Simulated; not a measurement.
## ¹⁷O NMR of the central transition in K2CaC2O6

Cell: a COD entry, taken as it stands.

Space group R-3m:H (No. 166); a = 5.3822, c = 18.1560 Å, γ = 120.00°.

```
site  Wyckoff  site symmetry       x       y       z
   K       6c             3m  0.0000  0.0000  0.2093
  Ca       3a            -3m  0.0000  0.0000  0.0000
   C       6c             3m  0.0000  0.0000  0.5883
   O      18h             .m  0.1378  0.8622  0.5875
```

One atom of each set is listed; the run and its k-mesh use a cell of 11 atoms with edges of 6.80, 6.80, 6.80 Å.

Level of theory: DFT, PBE, plane waves and PAW, scalar-relativistic, 420 eV cutoff, Γ-centred 5×5×5 k-points, Fermi–Dirac smearing 0.02 eV.

¹⁷O has I = 5/2 and Q = -25.58 mb (Pyykkö 2018); at 9.4 T its Larmor frequency is ν₀ = 54.3 MHz. Only the quadrupole interaction is simulated: positions count from each site's isotropic chemical shift, and shift anisotropy, dipolar and J coupling are left out.

(1) Simulate the second-order pattern (static powder, Gaussian broadening 2 kHz) of site O (1 C at 1.28 Å; also 1 Ca at 2.32 Å, 3 K at 2.82–2.98 Å).

Results:

(1) The calculation gives C_Q = 7.30 MHz and η = 0.99, so ν_Q = 1.09 MHz and the centre of gravity lies at -144 ppm (-7.81 kHz).

(offset (kHz), height): (-42.86, 0), (-41.16, 0), (-39.47, 7), (-37.77, 20), (-36.07, 22), (-34.37, 23), (-32.68, 24), (-30.98, 24), (-29.28, 25), (-27.58, 26), (-25.88, 27), (-24.19, 28), (-22.49, 29), (-20.79, 30), (-19.09, 31), (-17.40, 33), (-15.70, 34), (-14.00, 36), (-12.30, 38), (-10.61, 41), (-8.91, 44), (-7.21, 48), (-5.51, 53), (-3.82, 61), (-2.12, 76), (-0.42, 100), (1.28, 91), (2.97, 71), (4.67, 50), (6.37, 30), (8.07, 26), (9.77, 24), (11.46, 23), (13.16, 22), (14.86, 21), (16.56, 20), (18.25, 17), (19.95, 6), (21.65, 0), (23.35, 0)

At this cell the principal stresses reach 5 GPa in size with PBE, which can matter for small gradients. The largest force is 0.8 eV/Å, so the atoms aren't at the calculated equilibrium and relaxing them would move these values.

The run behind this (11 atoms in its input) took 13 s (wall time) on one thread of Arm Neoverse V1. Launch command: `dft run input.yaml --threads 1 --pin off --max-ram 2560MiB --backend cpu --events-out ev --progress --plain --runs-dir out`. The host was shared, and the program was a development build.
